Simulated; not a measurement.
Input, command and steps of a relaxation.

```yaml
crystal:
  lattice:
    - [3.8682177041, 0.0, 0.0]
    - [-1.934108852, 3.3499747991, 0.0]
    - [0.0, 0.0, 6.3894927137]
  atoms:
    - { symbol: Ga, position: [0.3333333333, 0.6666666667, 1.0003457288] }
    - { symbol: Ga, position: [0.6666666667, 0.3333333333, 0.5003457288] }
    - { symbol: As, position: [0.3333333333, 0.6666666667, 0.3736542712] }
    - { symbol: As, position: [0.6666666667, 0.3333333333, 0.8736542712] }
basis:
  ecutwfc: 500
kpoints:
  mp_grid: { grid: [12, 12, 4] }
hamiltonian:
  xc: r2scan
scf:
  occupations: { method: gaussian, width: 0.02 }
output:
  forces: true
  stress: true
  eigenvalues: true
relax:
  adjacent_minimum: "off"
  f_tol: 0.01
  max_steps: 30
  cell: { stress_tol: 0.1, fix: [volume] }
```

```bash
dft run input.yaml --threads 1 --pin off --max-ram 2560MiB --backend cpu --events-out ev --progress --plain --runs-dir out
```

Level of theory: DFT r2SCAN, scalar-relativistic, plane waves, PAW.

The volume is held at 0.91 times that of the relaxed cell.

Of 3 frames 3 are shown, positions in Å and forces in eV/Å; the SCF threshold varies from step to step. Steps run on the plane waves of an earlier cell, with a Pulay correction in the pressure. The basis is chosen afresh for the last frame, the zero of the energies, and at times for earlier ones too; energy and pressure step there, also at an unchanged geometry.

```xyz
4
Lattice="3.8682 0.0000 0.0000 -1.9341 3.3500 0.0000 0.0000 0.0000 6.3895" Properties=species:S:1:pos:R:3:forces:R:3 pbc="T T T" step=1 free_energy_over_end_meV_per_atom=0.00 pressure_GPa=8.42
Ga    0.0000    2.2333    6.3917    0.0000    0.0000    0.0151
Ga    1.9341    1.1167    3.1970    0.0000    0.0000    0.0151
As    0.0000    2.2333    2.3875    0.0000    0.0000   -0.0151
As    1.9341    1.1167    5.5822    0.0000    0.0000   -0.0151
4
Lattice="3.8671 0.0000 0.0000 -1.9336 3.3490 0.0000 0.0000 0.0000 6.3931" Properties=species:S:1:pos:R:3:forces:R:3 pbc="T T T" step=2 free_energy_over_end_meV_per_atom=0.00 pressure_GPa=8.42
Ga    0.0000    2.2327    6.3962    0.0000    0.0000    0.0024
Ga    1.9336    1.1163    3.1997    0.0000    0.0000    0.0024
As    0.0000    2.2327    2.3878    0.0000    0.0000   -0.0024
As    1.9336    1.1163    5.5843    0.0000    0.0000   -0.0024
4
Lattice="3.8671 0.0000 0.0000 -1.9336 3.3490 0.0000 0.0000 0.0000 6.3931" Properties=species:S:1:pos:R:3:forces:R:3 pbc="T T T" step=3 free_energy_over_end_meV_per_atom=0.00 pressure_GPa=8.42
Ga    0.0000    2.2327    6.3962    0.0000    0.0000    0.0024
Ga    1.9336    1.1163    3.1997    0.0000    0.0000    0.0024
As    0.0000    2.2327    2.3878    0.0000    0.0000   -0.0024
As    1.9336    1.1163    5.5843    0.0000    0.0000   -0.0024
```

Time: 39 s on 1 thread of INTEL(R) XEON(R) PLATINUM 8581C CPU @ 2.30GHz (Emerald Rapids) (shared host), peak memory 0.63 GiB.